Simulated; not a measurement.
## Cu3Pd: the effect of functional

The system is Cu3Pd.

```
CELL_PARAMETERS angstrom
3.66523 0.00000 0.00000
0.00000 3.66523 0.00000
0.00000 0.00000 3.66523
ATOMIC_POSITIONS crystal
Pd 0.00000 0.00000 0.00000
Cu 0.50000 0.50000 0.00000
Cu 0.50000 0.00000 0.50000
Cu 0.00000 0.50000 0.50000
```

The cell isn't the ideal one: volume scaled by 0.98.

Alike in all runs:

| Quantity | Value |
| --- | --- |
| Program | unnamed code |
| Task | single point |
| Potentials or basis | all-electron LAPW, scalar-relativistic |
| Cutoff | 274 eV (chosen from the basis error) |
| Basis error allowed | 0.002 eV/atom |
| k mesh | 7 × 7 × 7 |
| Occupations | fermi-dirac, width 0.05 eV |
| Spin | no spin polarisation |

| functional | pressure (GPa) |
| --- | --- |
| LDA | -7.6 |
| PBEsol | -1.4 |
| r2SCAN | ? |

Q: What does the run with functional r2SCAN give?

A: Pressure 1.2 GPa.

Timing: 3 timed runs behind this (inputs of 4 atoms) took 8.8 to 16 s of wall time each, on 2 threads of Intel Xeon Platinum 8488C (Sapphire Rapids). The hosts were shared, and the program was a development build.
